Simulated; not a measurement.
TaRu: moving Ta off its site

TaRu, P4/mmm, a = 3.053 Å, c = 3.389 Å (as given, not relaxed at this level: -5.2 GPa). The structure is a COD entry; whether it is the stable form wasn't checked. The program: PBEsol, PAW, 420 eV, Γ-centred 16×16×14 mesh on 2 atoms, Gaussian smearing 0.15 eV; no spin polarisation.

```yaml
crystal:
  lattice:
    - [3.05300, 0.00000, 0.00000]
    - [0.00000, 3.05300, 0.00000]
    - [0.00000, 0.00000, 3.38900]
  atoms:
    - { symbol: Ta, position: [0.50000, 0.50000, 0.50000] }
    - { symbol: Ru, position: [0.00000, 0.00000, 0.00000] }
```

Atom 1 (Ta) moves by x along the unit vector (0.707, -0.707, 0.000), with its periodic images; all else is held. y is the free energy of the cell over the start, F the force along the path summed over the moved atoms. Symmetry makes y even in x.

| x (Å) | y (meV) | F (eV/Å) |
| --- | --- | --- |
| -0.1000 | 25.40 | 0.51 |
| -0.0500 | 6.30 | 0.25 |
| 0.0000 | 0.00 | 0.00 |
| 0.0125 | 0.39 | -0.06 |
| 0.0250 | ? | ? |
| 0.0375 | 3.54 | -0.19 |
| 0.0625 | 9.86 | -0.32 |
| 0.0750 | 14.22 | -0.38 |
| 0.0875 | 19.40 | -0.45 |

Question: Fit y = c2 x² + c4 x⁴ to the energies of the other rows, give the force constant, and predict energy and force of the missing row.

Answer: Least squares on the rows shown. y = 2513.4 x² + 2664.1 x⁴. The force constant is 2 c2 = 5.03 eV/Å², for the cell as given, at -5.2 GPa (for all images moving together, not for a lone atom). The force −dy/dx at the missing row is -0.13 eV/Å (computed -0.13). At x = 0.0250 the fit asked for gives 1.57 meV. The run gave 1.57 meV, the same to the digits shown.

Spin–orbit coupling is left out, which can shift energies with elements as heavy as these.

Cost: 9 of the runs behind this (PBEsol single point; inputs of 2 atoms) needed 11 to 54 s of wall time each (median 50 s), on one thread of Arm Neoverse V2 or Intel Xeon at 2.5 GHz (Skylake/Cascade Lake). Launch command: `dft run input.yaml --threads 1 --pin off --max-ram 2560MiB --backend cpu --events-out ev --progress --plain --runs-dir out`. The hosts were shared, so the times are rough. The program was a development build.
